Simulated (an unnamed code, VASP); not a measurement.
**TiO in VASP and in the unnamed code**

```
Ti O
1.0
     5.05474    0.00000    0.00000
    -2.52737    4.37753    0.00000
     0.00000    0.00000    2.91112
Ti O
3 3
Direct
  0.00000 0.00000 0.00000
  0.33333 0.66667 0.50000
  0.66667 0.33333 0.50000
  0.00000 0.39444 0.00000
  0.39444 0.00000 0.00000
  0.60556 0.60556 0.00000
```

Change from the starting cell: volume scaled by 1.04.

Alike in both runs: task single point; functional PBE; k mesh 6 × 6 × 9; occupations fermi-dirac, width 0.05 eV; no spin polarisation.

|  | VASP | unnamed code |
| --- | --- | --- |
| version | VASP 6.6.1 | unnamed code |
| potentials or method | VASP PAW PBE potentials, release 64 (Ti_sv, O) | unnamed-code PAW |
| plane-wave cutoff (eV) | 520 | 420 |
| valence electrons in the cell | 54 | 54 |

|  | VASP | unnamed code | unnamed code less VASP |
| --- | --- | --- | --- |
| gap on the k mesh at the Fermi level (eV) | none | none | - |
| pressure (GPa) | -5.2 | -5.8 | -0.59 |
| largest component of the traceless stress (GPa) | 0.63 | 0.58 | -0.053 |
| rms of the force components (eV/Å) | 0.049 | 0.054 | +0.0054 |

Atom by atom the forces differ by 0.005 eV/Å (rms over components). A gap of «none» marks a metal or a gap that the smearing closes. The functional is the same, so the differences come from potentials, cutoffs and numerics.

Caveats: semilocal functionals often make such compounds metallic where correlation or magnetic order opens a gap, which also shifts bond lengths; the pressure holds a Pulay correction of +0.6 GPa for the finite cutoff (unnamed code).

Time and hardware:

- unnamed code: 3.2 s of wall time on 2 threads of an Intel Xeon at 2.7 GHz, started by `dft run input.yaml --threads 2 --pin off --max-ram 5120MiB --backend cpu --events-out ev --progress --plain --runs-dir out`.

Each run was timed once on a shared host, so it is rough. A time includes anything else that the run computed. The unnamed code was a development build. These times show the scale of the cost.
